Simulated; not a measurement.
# All-electron card of YSi₂

```yaml
crystal:
  lattice:
    - [3.83000, 0.00000, 0.00000]
    - [-1.91500, 3.31688, 0.00000]
    - [0.00000, 0.00000, 4.14000]
  atoms:
    - { symbol: Y, position: [0.00000, 0.00000, 0.00000] }
    - { symbol: Si, position: [0.33333, 0.66667, 0.50000] }
    - { symbol: Si, position: [0.66667, 0.33333, 0.50000] }
```

Atom numbers follow the list: Y1, Si2, Si3.

The conventional cell has a = 3.830 Å, b = 3.830 Å, c = 4.140 Å, α = 90.00°, β = 90.00°, γ = 120.00°. Around Y (atom 1) lie 12 Si at 3.03 Å. Si (atom 2) is surrounded by 3 Si at 2.21 Å.

The cell comes from COD entry 4344493, which wasn't checked; take it as a given geometry.

Spin polarisation is left out, and whether a magnetic state lies lower isn't shown here.

Methods: DFT, PBE, all-electron LAPW, scalar-relativistic; DFT, PBE, PAW with the program's default frozen-core files, scalar-relativistic.

For LAPW: a Γ-centred 12×12×10 k mesh, Fermi–Dirac smearing of 0.05 eV, basis error target 1 meV/atom, no spin polarisation. PAW takes a cutoff of 420 eV at this cell. The runs share mesh, smearing and spin set-up. Values come from LAPW unless marked.

- Pressure at this cell: 12.49 GPa
- Band gap: none: with an odd electron count and no spin polarisation the bands can't all be full, a metal in this set-up (spin order or a larger cell could open a gap)
- Stress xx, yy, zz (compression positive): 18.18, 18.18, 1.13 GPa
- Density of states at the Fermi level (0.2 eV bin): 1.72 states/eV per cell
- Löwdin charges (with 0.18 e of the cell spilling out of the atomic basis, so their sizes and signs hang on that basis): Y1 0.29, Si2 -0.05 e
- Bader charges (from the PAW run): Y1 +1.47, Si2 -0.73 e
- Volume per atom: 17.53 Å³

Timing: of two timed runs behind this (inputs of 3 atoms), the shorter took 25 s of wall time and the longer 36 s, on one thread (processor not recorded). The program was a development build.
